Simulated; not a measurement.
Crystal: CaGe2Pd2.

```xyz
5
Lattice="-2.1546 2.1546 5.0561 2.1546 -2.1546 5.0561 2.1546 2.1546 -5.0561" Properties=species:S:1:pos:R:3 pbc="T T T"
Pd    2.1546    0.0000    2.5280
Pd    0.0000    2.1546    2.5280
Ge    0.0000    0.0000    6.3078
Ge    0.0000    0.0000    3.8043
Ca    0.0000    0.0000    0.0000
```

The cell is a database's computed one.

Base run:

- Program: an electronic-structure code
- Functional: PBEsol
- Potentials or basis: built-in PAW
- Cutoff: 420 eV (not typed: the program's choice for these potentials)
- k mesh: 9 × 9 × 9
- Occupations: fermi-dirac, width 0.05 eV
- Spin: no spin polarisation

Its results: band gap on the k mesh none (metal or under the smearing width); pressure -2.1 GPa; largest force 0.142 eV/Å.

**Question.** The run is repeated on the same cell with these changes: functional from PBEsol to revPBE. What comes out?

**Answer.** Band gap on the k mesh none (metal or under the smearing width); pressure 4.6 GPa; largest force 0.152 eV/Å.

revPBE binds less tightly than PBEsol, so the same cell stands under more pressure.

Caveats: the PAW data sets come from PBE, with cores solved anew for the run's functional, which leaves a small shift of forces and pressure.

Wall times with 5 atoms in the input: PBEsol band structure, 9.7 s; revPBE band structure, 12 s. They ran on 2 threads of Intel Xeon 6975P-C (Granite Rapids). This isn't a like-for-like benchmark. The hosts were shared, so the times are rough. The program was a development build.
